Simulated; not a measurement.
KBiF6: gradients before and after relaxing the atoms

Start: a Materials Project structure (computed, not necessarily an observed phase), taken as it stands.

Space group P-4c2 (No. 116); a = 5.3850, c = 9.6137 Å.

| site | Wyckoff | site symmetry | x | y | z |
| --- | --- | --- | --- | --- | --- |
| K | 2d | -4.. | 0.5000 | 0.5000 | 0.5000 |
| Bi | 2a | 2.22 | 0.0000 | 0.0000 | 0.2500 |
| F5 | 4f | ..2 | 0.7333 | 0.2667 | 0.2500 |
| F9 | 8j | 1 | 0.1913 | 0.1889 | 0.3960 |

One atom of each set is listed.

Computed with an electronic-structure code: DFT, PBE, plane waves and PAW, scalar-relativistic, 420 eV cutoff, Γ-centred 4×4×2 k-points, Fermi–Dirac smearing 0.02 eV.

The largest force at the start is 0.11 eV/Å. Relaxing the ions at fixed cell moves them by 0.006 Å at most (atom 11, F) and 0.005 Å rms. End positions:

K (0.5000, 0.5000, 0.5000)
Bi (0.0000, 0.0000, 0.2500)
F5 (0.7326, 0.2674, 0.2500)
F9 (0.1915, 0.1900, 0.3960)

```
site  moved (Å)  first shell before   first shell after  V_zz before (10²¹ V/m²)  η before
   K      0.000  8 F at 2.56–2.99 Å  8 F at 2.56–2.99 Å                     0.56      0.00
  Bi      0.000  6 F at 2.02–2.03 Å  6 F at 2.02–2.04 Å                    -3.94      0.15
  F5      0.006      1 Bi at 2.03 Å      1 Bi at 2.04 Å                    17.99      0.08
  F9      0.006      1 Bi at 2.02 Å      1 Bi at 2.02 Å                    18.50      0.02
```

Problem. How do the gradients change?

Solution. 

```csv
site,V_zz after,η after,change of V_zz
K,0.54,0.00,-0.02
Bi,-4.34,0.09,-0.40
F5,18.11,0.08,+0.12
F9,18.61,0.02,+0.11
```

The largest change of V_zz is on Bi, from -3.94 to -4.34. In per cent, |V_zz| changes by -3 on K, +10 on Bi, +1 on F (all sites that start above 0.5).

Spin–orbit coupling is left out, which by the program's warning shifts gradients at and beside heavy atoms such as Bi by some per cent, and by up to a factor of two.

Run times: of two timed runs behind this (inputs of 16 atoms), the shorter needed 31 s of wall time and the longer 46 s, on one thread of Arm Neoverse V1. Launch command: `dft run input.yaml --threads 1 --pin off --max-ram 2560MiB --backend cpu --events-out ev --progress --plain --runs-dir out`. The hosts were shared with other jobs. The program was a development build.
